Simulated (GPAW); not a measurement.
# MnPd (P4/mmm) in GPAW: convergence with smearing function

Aim: find how far smearing function must go before the results for MnPd settle, at PBE. This setting moves, with any that are tied to it; all else stays.

All numbers are computed with GPAW 26.7.0; they aren't measurements. Logs are shortened: lines on timing, memory, paths and dates and some standing lists are left out, and cuts for length are marked. The log counts tension as positive stress, the text compression.

## (1) Starting point

It takes space group P4/mmm (No. 123, tetragonal). Conventional cell: a = 2.877 Å, b = 2.877 Å, c = 3.585 Å, α = 90.00°, β = 90.00°, γ = 90.00°. Pd (site symmetry 4/mmm) is surrounded by 8 Mn at 2.71 Å and 4 Pd at 2.88 Å. Mn (site symmetry 4/mmm) has 8 Pd at 2.71 Å and 4 Mn at 2.88 Å as nearest neighbours.

## (2) With smearing function fermi-dirac

run.py

```python
from ase.dft.bandgap import bandgap
from ase.io import read, write
from ase.units import GPa
from gpaw import GPAW, PW

atoms = read('MnPd.xyz')
atoms.set_initial_magnetic_moments([0.0, 4.0])

calc = GPAW(mode=PW(600),
            xc='PBE',
            kpts={'size': (6, 6, 5), 'gamma': True},
            occupations={'name': 'fermi-dirac', 'width': 0.1},
            nbands=29,
            convergence={'density': 1e-05, 'energy': 1e-05},
            maxiter=100,
            txt='gpaw.txt')
atoms.calc = calc
energy = atoms.get_potential_energy()
forces = atoms.get_forces()
stress = atoms.get_stress()
calc.write('gs.gpw')
write('result.traj', atoms)
print(f'Energy: {energy:.6f} eV')
print('Forces (eV/A):')
print(forces.round(4))
print('Stress (GPa):', (stress / GPa).round(3))
print('Moments:', calc.get_magnetic_moments().round(3))
print('Fermi level:', round(calc.get_fermi_level(), 4), 'eV')
print(f'Gap: {bandgap(calc)[0]:.4f} eV, direct: {bandgap(calc, direct=True)[0]:.4f} eV')
```

MnPd.xyz

```xyz
2
Lattice="2.8770000000 0.0000000000 0.0000000000 0.0000000000 2.8770000000 0.0000000000 0.0000000000 0.0000000000 3.5850000000" Properties=species:S:1:pos:R:3 pbc="T T T"
Pd     1.4385000000      1.4385000000      1.7925000000
Mn     0.0000000000      0.0000000000      0.0000000000
```

Potentials or basis: GPAW PAW data sets (gpaw-data 1.2.1), pw.

Run with:

```console
$ OMP_NUM_THREADS=1 python run.py
```

Run time: 19 s. Hardware: 1 thread of AMD EPYC 9R45 (Zen 5), shared host; peak memory 0.18 GiB.

Results (log left out):

| Quantity | Value |
| --- | --- |
| Free energy | -13.8611 eV |
| Pressure | 1.7 GPa |
| Band gap on the k mesh | none (metal or under the smearing width) |
| Net moment | 4.23 μB per cell |
| Site moments | Pd +0.34; Mn +3.71 μB |

## (3) With smearing function gaussian

Edit run.py of step 2 so:

```diff
@@ -11,3 +11,3 @@
             kpts={'size': (6, 6, 5), 'gamma': True},
-            occupations={'name': 'fermi-dirac', 'width': 0.1},
+            occupations={'name': 'methfessel-paxton', 'order': 0, 'width': 0.1},
             nbands=29,
```

MnPd.xyz is that of step 2.

Potentials or basis: GPAW PAW data sets (gpaw-data 1.2.1), pw.

Run with:

```console
$ OMP_NUM_THREADS=1 python run.py
```

It took 19 s on 1 thread of AMD EPYC 9R45 (Zen 5), shared host; peak memory 0.18 GiB.

Results (log left out):

| Item | Value |
| --- | --- |
| Free energy | -13.8475 eV |
| Pressure | 1.5 GPa |
| Band gap on the k mesh | none (metal or under the smearing width) |
| Net moment | 4.23 μB per cell |
| Site moments | Pd +0.34; Mn +3.71 μB |

## (4) With smearing function marzari-vanderbilt

Edit run.py of step 3 so:

```diff
@@ -11,3 +11,3 @@
             kpts={'size': (6, 6, 5), 'gamma': True},
-            occupations={'name': 'methfessel-paxton', 'order': 0, 'width': 0.1},
+            occupations={'name': 'marzari-vanderbilt', 'width': 0.1},
             nbands=29,
```

MnPd.xyz is that of step 3.

Run with:

```console
$ OMP_NUM_THREADS=1 python run.py
```

Run time: 22 s. Hardware: 1 thread of AMD EPYC 9R45 (Zen 5), shared host; peak memory 0.18 GiB.

It converged, with:

- Free energy: -13.8460 eV
- Pressure: 1.5 GPa
- Band gap on the k mesh: none (metal or under the smearing width)
- Net moment: 4.24 μB per cell
- Site moments: Pd +0.34; Mn +3.71 μB

## (5) With smearing function methfessel-paxton

Edit run.py of step 4 so:

```diff
@@ -11,3 +11,3 @@
             kpts={'size': (6, 6, 5), 'gamma': True},
-            occupations={'name': 'marzari-vanderbilt', 'width': 0.1},
+            occupations={'name': 'methfessel-paxton', 'width': 0.1, 'order': 1},
             nbands=29,
```

MnPd.xyz is that of step 4.

Run with:

```console
$ OMP_NUM_THREADS=1 python run.py
```

Wall time 20 s (1 thread of AMD EPYC 9R45 (Zen 5), shared host); peak memory 0.18 GiB.

Results (log left out):

```yaml
Free_energy: -13.8453 eV
Pressure: 1.4 GPa
Band_gap_on_the_k_mesh: none (metal or under the smearing width)
Net_moment: 4.23 μB per cell
Site_moments: Pd +0.34; Mn +3.71 μB
```

## (6) With smearing function tetrahedron-method

Edit run.py of step 5 so:

```diff
@@ -11,3 +11,3 @@
             kpts={'size': (6, 6, 5), 'gamma': True},
-            occupations={'name': 'methfessel-paxton', 'width': 0.1, 'order': 1},
+            occupations={'name': 'tetrahedron-method'},
             nbands=29,
```

MnPd.xyz is that of step 5.

Potentials or basis: GPAW PAW data sets (gpaw-data 1.2.1), pw.

Run with:

```console
$ OMP_NUM_THREADS=1 python run.py
```

Run time: 21 s. Hardware: 1 thread of AMD EPYC 9R45 (Zen 5), shared host; peak memory 0.18 GiB.

The run converged. Its results:

| Item | Value |
| --- | --- |
| Free energy | -13.7070 eV |
| Pressure | 2.1 GPa |
| Band gap on the k mesh | none (metal or under the smearing width) |
| Net moment | 4.17 μB per cell |
| Site moments | Pd +0.31; Mn +3.69 μB |

## (7) With smearing function improved-tetrahedron-method

Edit run.py of step 6 so:

```diff
@@ -11,3 +11,3 @@
             kpts={'size': (6, 6, 5), 'gamma': True},
-            occupations={'name': 'tetrahedron-method'},
+            occupations={'name': 'improved-tetrahedron-method'},
             nbands=29,
```

MnPd.xyz is that of step 6.

Potentials or basis: GPAW PAW data sets (gpaw-data 1.2.1), pw.

Run with:

```console
$ OMP_NUM_THREADS=1 python run.py
```

gpaw.txt:

```text
__  _  _
 | _ |_)|_||  |
 |__||  | ||/\| - 26.7.0

Input parameters:
  mode=PW(ecut=600.0),
  convergence={'density': 1e-05, 'energy': 1e-05},
  kpts=MonkhorstPack(size=(6, 6, 5), gamma=True),
  maxiter=100,
  nbands=29,
  occupations=Occupations(name='improved-tetrahedron-method'),
  xc=XC(name='PBE')

Diagonalizing LCAO Hamiltonian
Converting LCAO to pw mode
   .------.
  /|      |
 * |      |
 | |  Pd  |
 | .------.
 |/      /
 Mn-----*

Atoms  # Å, Bohr magnetons
|   | symbol |        x |        y |        z |    initial magnetic moments |
|---|--------|----------|----------|----------|-----------------------------|
| 0 |     Pd | 1.438500 | 1.438500 | 1.792500 | ( 0.0000,  0.0000,  0.0000) |
| 1 |     Mn | 0.000000 | 0.000000 | 0.000000 | ( 0.0000,  0.0000,  4.0000) |

Unit cell  # Å
| periodic |        x |        y |        z |  lengths |    angles |
|----------|----------|----------|----------|----------|-----------|
|      yes | 2.877000 | 0.000000 | 0.000000 | 2.877000 | 90.000000 |
|      yes | 0.000000 | 2.877000 | 0.000000 | 2.877000 | 90.000000 |
|      yes | 0.000000 | 0.000000 | 3.585000 | 3.585000 | 90.000000 |

Number of symmetries: 16
Symmetry operations  # r_c * U_cc + t_c -> r_c
|    | kind |            matrix            |
|----|------|------------------------------|
|  0 |  E   |  1, 0, 0,  0, 1, 0,  0, 0, 1 |
|  1 |  σ   |  1, 0, 0,  0, 1, 0,  0, 0,-1 |
|  2 |  σ   |  1, 0, 0,  0,-1, 0,  0, 0, 1 |
|  3 |  C2  |  1, 0, 0,  0,-1, 0,  0, 0,-1 |
|  4 |  σ   |  0, 1, 0,  1, 0, 0,  0, 0, 1 |
|  5 |  C2  |  0, 1, 0,  1, 0, 0,  0, 0,-1 |
|  6 |  C4  |  0, 1, 0, -1, 0, 0,  0, 0, 1 |
|  7 |  S4  |  0, 1, 0, -1, 0, 0,  0, 0,-1 |
|  8 |  C4  |  0,-1, 0,  1, 0, 0,  0, 0, 1 |
|  9 |  S4  |  0,-1, 0,  1, 0, 0,  0, 0,-1 |
| 10 |  σ   |  0,-1, 0, -1, 0, 0,  0, 0, 1 |
| 11 |  C2  |  0,-1, 0, -1, 0, 0,  0, 0,-1 |
| 12 |  σ   | -1, 0, 0,  0, 1, 0,  0, 0, 1 |
| 13 |  C2  | -1, 0, 0,  0, 1, 0,  0, 0,-1 |
| 14 |  C2  | -1, 0, 0,  0,-1, 0,  0, 0, 1 |
| 15 |  i   | -1, 0, 0,  0,-1, 0,  0, 0,-1 |

BZ-sampling:
  Number of BZ points: 180
  Number of IBZ points: 30

  Monkhorst-Pack size: [6, 6, 5]
  Monkhorst-Pack shift: [0.08333333333333333, 0.08333333333333333, 0.0]

K-points  # in reciprocal-cell coordinates
|     |                                coordinates |     weight |
|-----|--------------------------------------------|------------|
|   0 | (  0.00000000,   0.00000000,   0.00000000) | 0.00555556 |
|   1 | (  0.00000000,   0.00000000,   0.20000000) | 0.01111111 |
|   2 | (  0.00000000,   0.00000000,   0.40000000) | 0.01111111 |
|   3 | (  0.16666667,   0.00000000,   0.00000000) | 0.02222222 |
|   4 | (  0.16666667,   0.00000000,   0.20000000) | 0.04444444 |
|   5 | (  0.16666667,   0.00000000,   0.40000000) | 0.04444444 |
|   6 | (  0.16666667,   0.16666667,   0.00000000) | 0.02222222 |
|   7 | (  0.16666667,   0.16666667,   0.20000000) | 0.04444444 |
|   8 | (  0.16666667,   0.16666667,   0.40000000) | 0.04444444 |
|   9 | (  0.33333333,   0.00000000,   0.00000000) | 0.02222222 |
| ... |                                            |            |
|  29 | (  0.50000000,   0.50000000,   0.40000000) | 0.01111111 |

Plane wave coefficients: 1008
Cutoff: 600.0 eV

Spin-components: 2 (collinear spins)
Bands:           29
Projectors:      12
Spin-degeneracy: 1
Datatype:        complex128

Parallelization:
  kpt:    1
  domain: 1
  band:   1

Density:
  Valence electrons: 31.0
  Components: 2
  Grid points: [18 18 21]
  Charge: 0.0  # |e|

Potential:
  Grid points: [18 18 21]

species:
  Pd:
    name:    Palladium
    Z:       46.0
    valence: 16
    core:    30
    charge:  0.0  # [|e|]
    compensation charges:
      type: gauss
      rc: 0.38  # [Å]
      lmax: 2
    cutoffs:
      filter: 2.38  # [Å]
      core: 2.28  # [Å]
    projectors
    | kind |    occ | energy [eV] | rcut [Å] |
    |------|--------|-------------|----------|
    |   5s |  0.000 |      -3.315 |    1.228 |
    |   4p |  6.000 |     -51.209 |    1.360 |
    |   5p |  0.000 |      -0.314 |    1.360 |
    |   4d | 10.000 |      -4.047 |    1.228 |
    |    s |        |      23.896 |    1.228 |
    |    d |        |      23.165 |    1.228 |

    Using partial waves for Pd as LCAO basis

  Mn:
    name:    Manganese
    Z:       25.0
    valence: 15
    core:    10
    charge:  0.0  # [|e|]
    compensation charges:
      type: gauss
      rc: 0.38  # [Å]
      lmax: 2
    cutoffs:
      filter: 2.14  # [Å]
      core: 0.86  # [Å]
    projectors
    | kind |    occ | energy [eV] | rcut [Å] |
    |------|--------|-------------|----------|
    |   3s |  2.000 |     -85.859 |    1.275 |
    |   4s |  2.000 |      -5.106 |    1.275 |
    |   3p |  6.000 |     -54.597 |    1.281 |
    |   4p |  0.000 |      -1.371 |    1.281 |
    |   3d |  5.000 |      -6.771 |    1.138 |
    |    d |        |      20.441 |    1.138 |

    Using partial waves for Mn as LCAO basis

Reference energy: -168741.578791  # eV

eigensolver:
  PPCG
  Converge bands: occupied
  niter=2

density mixing:
  MSR1-Mixer
  Pratt-step length: 0.05
  Maximum mixing coefficient: 0.75
  Old densities: 10
  SVD Regularization: 0.005
  Good broyden scale: 1.0
  Trust region scale: 1.0
  Backstep threshold: 4.0
  History deletion threshold: 6.0
  Fourier metric: weight=20.0, sigma=0.015

occupation numbers:
  TetrahedronMethod(rcell=[[0.3475842891901286, 0.0, 0.0], [0.0, 0.3475842891901286, 0.0], [0.0, 0.0, 0.2789400278940028]], size=[6, 6, 5], bz2ibzmap=[17, 16, 15, 16, 17, 14, 13, 12, 13, 14, 11, 10, 9, 10, 11, 14, 13, 12, 13, 14, 17, 16, 15, 16, 17, 26, 25, 24, 25, 26, 14, 13, 12, 13, 14, 8, 7, 6, 7, 8, 5, 4, 3, 4, 5, 8, 7, 6, 7, 8, 14, 13, 12, 13, 14, 23, 22, 21, 22, 23, 11, 10, 9, 10, 11, 5, 4, 3, 4, 5, 2, 1, 0, 1, 2, 5, 4, 3, 4, 5, 11, 10, 9, 10, 11, 20, 19, 18, 19, 20, 14, 13, 12, 13, 14, 8, 7, 6, 7, 8, 5, 4, 3, 4, 5, 8, 7, 6, 7, 8, 14, 13, 12, 13, 14, 23, 22, 21, 22, 23, 17, 16, 15, 16, 17, 14, 13, 12, 13, 14, 11, 10, 9, 10, 11, 14, 13, 12, 13, 14, 17, 16, 15, 16, 17, 26, 25, 24, 25, 26, 26, 25, 24, 25, 26, 23, 22, 21, 22, 23, 20, 19, 18, 19, 20, 23, 22, 21, 22, 23, 26, 25, 24, 25, 26, 29, 28, 27, 28, 29], parallel_layout=<1x1x1>)

poisson solver:
  ecut: 4800.0  # eV

xc functional:
[... 7 lines left out ...]

SCF iterations
|iter     | |      energy | eigst |  dens |  magmom |
|---------|-|-------------|-------|-------|---------|
|iter:   1| |  -20.831486 | +0.15 |       |  +4.0042|
|iter:   2| |  -14.685785 | -1.61 | -0.50 |  +3.8902|
|iter:   3| |  -14.195360 | -2.50 | -1.06 |  +3.8972|
|iter:   4| |  -13.859306 | -1.99 | -1.20 |  +3.9370|
|iter:   5| |  -13.842784 | -3.07 | -1.52 |  +3.9616|
|iter:   6| |  -13.835120 | -3.11 | -1.61 |  +4.0350|
|iter:   7| |  -13.855498 | -3.14 | -1.81 |  +4.1401|
|iter:   8| |  -13.845208 | -4.03 | -2.04 |  +4.1639|
|iter:   9| |  -13.845249 | -5.40 | -2.67 |  +4.1580|
|iter:  10| |  -13.845136c| -5.11 | -2.72 |  +4.1587|
|iter:  11| |  -13.845112c| -6.72 | -3.06 |  +4.1617|
|iter:  12| |  -13.845159c| -6.20 | -3.21 |  +4.1702|
|iter:  13| |  -13.845174c| -7.68c| -4.16 |  +4.1710|
|iter:  14| |  -13.845178c| -7.83c| -4.56 |  +4.1712|
|iter:  15| |  -13.845177c| -8.60c| -5.12c|  +4.1712|

Converged in 15 steps
Energy contributions relative to reference atoms: (reference = -168741.578791)

Energy contributions:
  Kinetic:           3.882832
  Coulomb:          -7.171111
  Zero:              0.030739
  External:          0.000000
  Xc:              -10.587638
  Entropy:           0.000000
  Spinorbit:         0.000000
  ----------------------------
  Free energy:     -13.845177
  Extrapolated:    -13.845177

dipole moment: (-6.433133, -6.433133, -8.016261)  # |e|*Ang

Total magnetic moment: (0.000000, 0.000000, 4.171176)

Local magnetic moments
|        x |        y |        z |
|----------|----------|----------|
| 0.000000 | 0.000000 | 0.313429 |  # Pd   0
| 0.000000 | 0.000000 | 3.701123 |  # Mn   1

Fermi level: 8.918
Eigenvalues  # (at kpt = [0.000, 0.000, 0.000])
| band index |      eig [eV] | occ [0-1] |      eig [eV] | occ [0-1] |
|------------|---------------|-----------|---------------|-----------|
|          0 |       -72.157 |     1.000 |       -68.003 |     1.000 |
|        ... |               |           |               |           |
|          8 |         3.429 |     1.000 |         4.150 |     1.000 |
|          9 |         3.618 |     1.000 |         4.270 |     1.000 |
|         10 |         5.609 |     1.000 |         6.443 |     1.000 |
|         11 |         5.609 |     1.000 |         6.443 |     1.000 |
|         12 |         6.386 |     1.000 |         7.259 |     1.000 |
|         13 |         6.604 |     1.000 |         9.411 |     0.000 |
|         14 |         7.402 |     1.000 |        10.310 |     0.000 |
|         15 |         8.044 |     1.000 |        11.311 |     0.000 |
|         16 |         8.338 |     1.000 |        11.316 |     0.000 |
|         17 |         8.338 |     1.000 |        11.316 |     0.000 |
|         18 |        12.663 |     0.000 |        13.095 |     0.000 |
|         19 |        19.274 |     0.000 |        19.786 |     0.000 |
|         20 |        19.274 |     0.000 |        19.786 |     0.000 |
|         21 |        19.695 |     0.000 |        20.911 |     0.000 |
|         22 |        25.258 |     0.000 |        26.558 |     0.000 |
|        ... |               |           |               |           |
|         28 |        35.348 |     0.000 |        35.183 |     0.000 |

No gap
No difference between direct/indirect transitions

Forces  # eV/Ang
|        x |        y |       z |
|----------|----------|---------|
| -0.00000 | -0.00000 | 0.00000 |  # Pd   0
|  0.00000 |  0.00000 | 0.00000 |  # Mn   1

Stress tensor  # eV/Ang^3
|         x |         y |         z |
|-----------|-----------|-----------|
| -0.012787 |  0.000000 |  0.000000 |
|  0.000000 | -0.012787 |  0.000000 |
|  0.000000 |  0.000000 | -0.004712 |

# Writing to gs.gpw (mode='')
```

Wall time 21 s (1 thread of AMD EPYC 9R45 (Zen 5), shared host); peak memory 0.18 GiB.

What came out:

| Quantity | Value |
| --- | --- |
| Free energy | -13.8452 eV |
| Pressure | 1.6 GPa |
| Band gap on the k mesh | none (metal or under the smearing width) |
| Net moment | 4.17 μB per cell |
| Site moments | Pd +0.31; Mn +3.70 μB |

## (8) Summary

```csv
smearing function,"energy less the tightest run, at zero smearing (meV/atom)",pressure (GPa),largest site moment (μB),SCF cycles,CPU time (s),peak memory (GiB)
fermi-dirac,0.68,1.66,3.71,15,19,0.18
gaussian,-0.17,1.46,3.71,14,19,0.18
marzari-vanderbilt,-0.42,1.47,3.71,15,22,0.18
methfessel-paxton,-0.15,1.38,3.71,15,20,0.18
tetrahedron-method,69.10,2.11,3.69,15,21,0.18
improved-tetrahedron-method,0.00,1.62,3.70,15,21,0.18
```

Against the tightest run, the largest site moment stays within 0.02 μB from fermi-dirac on. Not settled before the last step: the energy (to 1 meV/atom), the pressure (to 0.1 GPa). Narrower smearing needs a denser k mesh, so at a fixed mesh the narrowest width isn't the most accurate. The tightest run that finished is the yardstick and may itself not be fully converged.

Caveats: all runs use coarse meshes.
